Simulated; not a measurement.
MnSe:

```
Se Mn
1.0
     0.00000    2.73429    2.73429
     2.73429    0.00000    2.73429
     2.73429    2.73429    0.00000
Se Mn
1 1
Direct
  0.50000 0.50000 0.50000
  0.00000 0.00000 0.00000
```

The cell is a database's computed one.

- Program: an electronic-structure code
- Task: relaxation of cell and atoms
- Functional: r2SCAN
- Dispersion: D3(BJ)
- Potentials or basis: built-in PAW
- Cutoff: 500 eV (not typed: the program's choice for these potentials)
- k mesh: 8 × 8 × 8
- Occupations: fermi-dirac, width 0.05 eV
- Spin: collinear spin, ferromagnetic start
- Starting moments: [0.0, 4.0] μB

At the start: volume 20.44 Å³/atom.

Problem. How do energy, volume and symmetry change on relaxing?

Solution. It ends after 4 steps and the volume is 19.97 Å³/atom (-2.3 %); space group Fm-3m (No. 225, to 0.05 Å); moment 4.97 μB per cell.

The path:
| step | energy change (eV) | largest force (eV/Å) | volume (Å³) |
| --- | --- | --- | --- |
| 1 | 0.0000 | 0.0000 | 40.89 |
| 2 | -0.0048 | 0.0000 | 39.61 |
| 3 | -0.0052 | 0.0000 | 39.95 |
| 4 | -0.0048 | 0.0000 | 39.95 |

Final structure:
```
CELL_PARAMETERS angstrom
0.00000 2.71323 2.71323
2.71323 0.00000 2.71323
2.71323 2.71323 0.00000
ATOMIC_POSITIONS crystal
Se 0.50000 0.50000 0.50000
Mn 0.00000 0.00000 0.00000
```

Caveat: the magnetic or orbital state may not be the lowest; the plane-wave basis is chosen anew once the cell has moved, so the energies of steps on either side of that aren't comparable; a cell with one magnetic atom can't hold antiferromagnetic order, which such compounds often take; pairwise dispersion overbinds metals, which lowers pressure and volume; the PAW data sets come from PBE, with cores solved anew for the run's functional, which leaves a small shift of forces and pressure; the dispersion damping was fitted for another functional or another form of the correction.

The r2SCAN+D3(BJ) cell relaxation behind this (2 atoms in its input) took 14 s of wall time on 2 threads of AMD EPYC 7B13 (Zen 3), with a peak memory of 0.56 GiB. The command was `dft run input.yaml --threads 2 --pin off --max-ram 5120MiB --backend cpu --events-out ev --progress --plain --runs-dir out`. The host was shared, and the program was a development build.
